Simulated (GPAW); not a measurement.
Runs of GPAW 26.7.0 on GaAs. Symmetry: P6_3mc, No. 186, hexagonal system. Conventional cell: a = 3.994 Å, b = 3.994 Å, c = 6.586 Å, α = 90.00°, β = 90.00°, γ = 120.00°. Around As (site symmetry 3m) lie 4 Ga at 2.45 to 2.46 Å. Ga (site symmetry 3m) is surrounded by 4 As at 2.45 to 2.46 Å. Measurements of this composition are mostly on another form, of space group No. 216.

| task | level | potentials or basis | cell | data set | optimizer | fmax | max steps | band path | gap on the mesh (eV) | pressure (GPa) | relaxed volume (Å³/atom) | largest force (eV/Å) |
| --- | --- | --- | --- | --- | --- | --- | --- | --- | --- | --- | --- | --- |
| relaxation of cell and atoms | BP86+D3(BJ) | PAW data sets generated in the run's folder for this functional, pw | relaxed | - | BFGS | 0.05 eV/Å | 40 | - | 0.61 | 0.0 | 22.24 | 0.04 |
| relaxation of cell and atoms | mBEEF | GPAW PAW data sets (gpaw-data 1.2.1), pw | relaxed | - | BFGS | 0.02 eV/Å | 100 | - | 0.84 | 0.0 | (b) | 0.02 |
| relaxation of cell and atoms | revPBE | the program's PAW data sets (release 1.2.1) made for this functional, pw | relaxed | - | LBFGS | 0.02 eV/Å | 100 | - | 0.07 | 0.0 | 24.54 | 0.01 |
| band structure | LDA | JTH PAW 2.0, LDA, pw | as given | As jth, Ga jth | - | - | - | GMKGALHA,LM,KH | 0.23 | -2.4 | - | - |
| relaxation of cell and atoms | RPBE+D4 | the program's PAW data sets (release 1.2.1) made for this functional, pw | relaxed | - | BFGS | 0.02 eV/Å | 60 | - | (c) | 0.0 | 22.60 | - |
| relaxation of cell and atoms | RPBE+D3(BJ) | the program's PAW data sets (release 1.2.1) made for this functional, pw | relaxed | - | LBFGS | 0.05 eV/Å | 40 | - | (d) | 0.0 | (a) | 0.02 |

Alike in all rows: no spin polarisation; k mesh 6 × 6 × 3; cutoff (eV) 600; smearing fermi-dirac 0.05 eV.

Q: Estimate the missing entries.

A: (a) 21.17; (b) 22.99; (c) 0.70; (d) 0.98.

Caveats: the real-space grid changes only in steps as the cell moves (some runs); an odd mesh through Γ misses points on the zone boundary, where band edges often lie (some runs); the PAW data sets were made with another functional, which shifts forces and pressure a little (some runs); the program truncates these outside data sets (some runs).

A k mesh can miss the band edges, and the runs leave out spin-orbit coupling on As, Ga.

The runs don't all hold the same shells in valence.

Wall-clock times with 4 atoms in the input: BP86+D3(BJ) cell relaxation, 48 s; RPBE+D3(BJ) cell relaxation, 63 s; revPBE cell relaxation, 1.8 min; RPBE+D4 cell relaxation, 1.8 min; LDA band structure, 2.4 min; mBEEF cell relaxation, 4.9 min. They ran on one thread of Arm Neoverse V1. The times give a sense of scale, and aren't a controlled comparison. The hosts were shared with other jobs, which can slow a run.
